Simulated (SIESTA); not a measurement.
Runs of SIESTA 5.4.2 on WSeS. The cell holds a slab with vacuum, 6 atoms: a = 3.248 Å, b = 3.248 Å, c = 22.773 Å, α = 90.00°, β = 90.00°, γ = 120.00°. 

```tsv
task	level	potentials or basis	k mesh	gap on the mesh (eV)	V0 of scaled cells (Å³/atom)	B0 (GPa)	largest force (eV/Å)
equation of state	PBEsol	PseudoDojo 0.4 standard (PBEsol files), DZP (energy shift 0.003 Ry; two zetas on semicore shells)	7 × 7 × 2	-	34.99	83	-
equation of state	LDA	PseudoDojo 0.4 standard (LDA files), DZP (energy shift 0.003 Ry; two zetas on semicore shells)	7 × 7 × 2	-	34.31	87	-
band structure	LDA	PseudoDojo 0.4 standard (LDA files), DZP (energy shift 0.003 Ry; two zetas on semicore shells)	9 × 9 × 2	0.87	-	-	(a)
band structure	PBEsol	PseudoDojo 0.4 standard (PBEsol files), DZP (energy shift 0.003 Ry; two zetas on semicore shells)	9 × 9 × 2	0.85	-	-	(b)
equation of state	PBEsol	PseudoDojo 0.4 standard (PBEsol files), DZP (energy shift 0.003 Ry; two zetas on semicore shells)	9 × 9 × 2	-	34.99	83	-
```

Alike in all rows: no spin polarisation; cell as given; smearing fermi-dirac 0.05 eV; grid cutoff 800 Ry; energy shift 0.003 Ry.

Question: Estimate the missing entries.

Answer: (a) 0.58; (b) 0.84.

Caveats: short orbitals over semicore shells can move pressures by several GPa; the basis of atomic orbitals isn't converged, which shifts pressures, moduli and gaps; the cell was scaled at fixed shape and fractional positions, which overstates the stiffness of a crystal with free parameters, most of all of layers and chains (some runs); spin-orbit coupling is left out, which moves the levels of the heavy elements (some runs).

A k mesh can miss the band edges, and the runs leave out spin-orbit coupling on Se, W.

Not every run made on this cell is shown here.

Wall times with 6 atoms in the input: LDA band structure, 2.4 min; PBEsol band structure, 2.6 min; PBEsol equation of state (2 runs), 10 to 13 min each; LDA equation of state, 17 min. They ran on one thread of various Arm Neoverse and Intel Xeon processors. The times give a sense of scale, and aren't a controlled comparison. The hosts were shared, so the times are rough.
